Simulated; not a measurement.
# ⁴⁹Ti NMR of the central transition in LiTi₃NbP₆O₂₄

Cell: a Materials Project structure (computed, not necessarily an observed phase).

Space group R3:H (No. 146); a = 8.6687, c = 21.9806 Å, γ = 120.00°.

| site | Wyckoff | site symmetry | x | y | z |
| --- | --- | --- | --- | --- | --- |
| Li | 3a | 3. | 0.0000 | 0.0000 | 0.0054 |
| Ti2 | 3a | 3. | 0.0000 | 0.0000 | 0.1452 |
| Ti3 | 3a | 3. | 0.0000 | 0.0000 | 0.3603 |
| Ti4 | 3a | 3. | 0.0000 | 0.0000 | 0.6403 |
| Nb | 3a | 3. | 0.0000 | 0.0000 | 0.8562 |
| P6 | 9b | 1 | 0.6206 | 0.6633 | 0.4140 |
| P9 | 9b | 1 | 0.6700 | 0.0525 | 0.5849 |
| O12 | 9b | 1 | 0.8310 | 0.0266 | 0.3077 |
| O14 | 9b | 1 | 0.6406 | 0.4966 | 0.4201 |
| O16 | 9b | 1 | 0.8047 | 0.8313 | 0.4093 |
| O17 | 9b | 1 | 0.5308 | 0.6863 | 0.4726 |
| O21 | 9b | 1 | 0.6880 | 0.1595 | 0.5265 |
| O22 | 9b | 1 | 0.5013 | 0.8617 | 0.5795 |
| O27 | 9b | 1 | 0.8333 | 0.0298 | 0.5906 |
| O32 | 9b | 1 | 0.8027 | 0.8304 | 0.6925 |

One atom of each set is listed; the run and its k-mesh use a cell of 35 atoms with edges of 8.87, 8.87, 8.87 Å.

Method: Kohn–Sham DFT, r2SCAN, plane waves and PAW, scalar-relativistic, 500 eV cutoff, Γ-centred 3×3×3 k-points, Fermi–Dirac smearing 0.02 eV.

⁴⁹Ti has I = 7/2 and Q = 247.0 mb (Pyykkö 2018); at 7.05 T its Larmor frequency is ν₀ = 17.0 MHz. Only the quadrupole interaction is simulated: positions count from each site's isotropic chemical shift, and shift anisotropy, dipolar and J coupling are left out, though they dominate static lines narrower than about 10 kHz.

Simulated pattern of one Ti site (static powder, Gaussian broadening 0.1 kHz):

(offset (kHz), height): (-1.637, 0), (-1.553, 27), (-1.468, 100), (-1.383, 76), (-1.299, 54), (-1.214, 44), (-1.130, 39), (-1.045, 36), (-0.961, 33), (-0.876, 32), (-0.792, 30), (-0.707, 29), (-0.623, 29), (-0.538, 28), (-0.453, 27), (-0.369, 27), (-0.284, 27), (-0.200, 27), (-0.115, 26), (-0.031, 25), (0.054, 21), (0.138, 21), (0.223, 22), (0.308, 24), (0.392, 25), (0.477, 28), (0.561, 32), (0.646, 38), (0.730, 53), (0.815, 71), (0.899, 19), (0.984, 0)

Task: Which |C_Q| and η does the pattern imply?

Result: The pattern spans 2.33 kHz before broadening and its centre of gravity is at -0.448 kHz, which fixes P_Q; the places of the horns and steps fix η. That gives P_Q = 1.73 MHz, |C_Q| = 1.73 MHz and η = 0.00, the values that the calculation gives site Ti2 (6 O at 1.92–2.01 Å). The other sites have |C_Q| = 5.07, 4.92 MHz. The sign of C_Q can't be read from the pattern.

An axis of threefold or higher order runs through Ti2, so V_zz lies along it and η is zero.

At this cell the r2SCAN pressure is -5 GPa, so with r2SCAN the cell would shrink if it were relaxed. The entry's cell may itself be off. The largest force is 0.5 eV/Å, so the atoms aren't at the calculated equilibrium and relaxing them would move these values.

Run time: the run behind this (35 atoms in its input) took 3.1 min of wall time on one thread of Arm Neoverse V2. The command was `dft run input.yaml --threads 1 --pin off --max-ram 2560MiB --backend cpu --events-out ev --progress --plain --runs-dir out`. The host was shared, so the time is rough. The program was a development build.
